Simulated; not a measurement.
## MnAu under changes of volume

One of the cells (16.503 Å³/atom); the others are scaled copies at fixed shape and fractional positions:

```
CELL_PARAMETERS angstrom
3.20776 0.00000 0.00000
0.00000 3.20776 0.00000
0.00000 0.00000 3.20776
ATOMIC_POSITIONS crystal
Au 0.00000 0.00000 0.00000
Mn 0.50000 0.50000 0.50000
```

The cell comes from a database or a generator and needn't be the stable form of this composition.

* Program: an electronic-structure code
* Functional: PBE0
* Potentials or basis: built-in PAW
* Cutoff: 420 eV (not typed: the program's choice for these potentials)
* k mesh: 6 × 6 × 6
* Occupations: fermi-dirac, width 0.05 eV
* Spin: collinear spin, ferromagnetic start
* Starting moments: [0.0, 4.0] μB

```tsv
volume (Å³/atom)	energy over the lowest point (meV/atom)	pressure (GPa)
15.513	?	?
15.843	46.01	11.7
16.173	25.37	8.3
16.503	11.24	5.3
16.834	3.04	2.7
17.164	0.00	0.3
17.494	1.51	-1.8
```

Q: What does the run at 15.513 Å³/atom give?

A: Energy over the lowest point 74.04 meV/atom; pressure 15.5 GPa.

Worked out: A Birch-Murnaghan fit of order 3 (a polynomial in V^(-2/3)) to the other rows has its minimum at 17.21 Å³/atom with B0 = V·E''(V) = 113 GPa and B' = 5.4. It gives 74.17 meV/atom at 15.513 Å³/atom, against the run's 74.04, and -dE/dV = 15.6 GPa, against 15.5.

Energies are extrapolated to zero smearing.

Caveats: the magnetic or orbital state may not be the lowest; the PAW data sets come from PBE, with cores solved anew for the run's functional, which leaves a small shift of forces and pressure; the thresholds are loose for stress.

Time and hardware: 7 timed runs behind this (PBE0 single point; inputs of 2 atoms) needed 34 to 56 s of wall time each (median 41 s), on one NVIDIA H100 GPU, with 2 threads of AMD EPYC 7R13 (Zen 3). The hosts were shared, and the program was a development build.
